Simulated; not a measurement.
An input (plane waves, PAW) for ZnS that has something wrong with it:

```yaml
crystal:
  lattice:
    - [0.0, 2.7217991809, 2.7217991809]
    - [2.7217991809, 0.0, 2.7217991809]
    - [2.7217991809, 2.7217991809, 0.0]
  atoms:
    - { symbol: Zn, position: [0.0, 0.0, 0.0] }
    - { symbol: S, position: [0.75, 0.75, 0.75] }
basis:
  ecutwfc: 420
  ecutrho_ratio: 4
kpoints:
  mp_grid: { grid: [12, 12, 12] }
hamiltonian:
  xc: pbe
scf:
  occupations: { method: gaussian, width: 0.05 }
  mixing: { algorithm: broyden, beta: 1.5, ndim: 1, preconditioner: none }
  max_iter: 60
output:
  forces: true
  stress: true
```

Launched as:
```sh
dft run input.yaml --threads 4 --pin off --max-ram 7168MiB --backend cpu --events-out ev --progress --plain --runs-dir out
```

Task: What is wrong with it?

Result: Mixing far too strong. Against the sound input: scf.mixing: {"algorithm": "broyden", "beta": 1.5, "ndim": 1, "preconditioner": "none"} (the cap on iterations is only a precaution).

What the program printed:

```
Error: invalid value for `scf.mixing.beta`: must be finite and in (0, 1]; got 1.5
```

The input was refused before any iteration. Run time: 0.02 s on 4 threads of Arm Neoverse V1 (shared host), peak memory 0.031 GiB. The run before the change (PBE, 420 eV, 12×12×12 mesh) gave:

| run | P (GPa) | gap on the mesh (eV) | cell moment (μB) | largest force component (eV/Å) |
| --- | --- | --- | --- | --- |
| sound | 0.0 | 2.01 | – | 0.000 |

The chain of runs began from a cell as deposited in COD, expanded in volume.

Of that run: Kohn–Sham gaps of semilocal functionals lie under measured ones, often by a third or more.
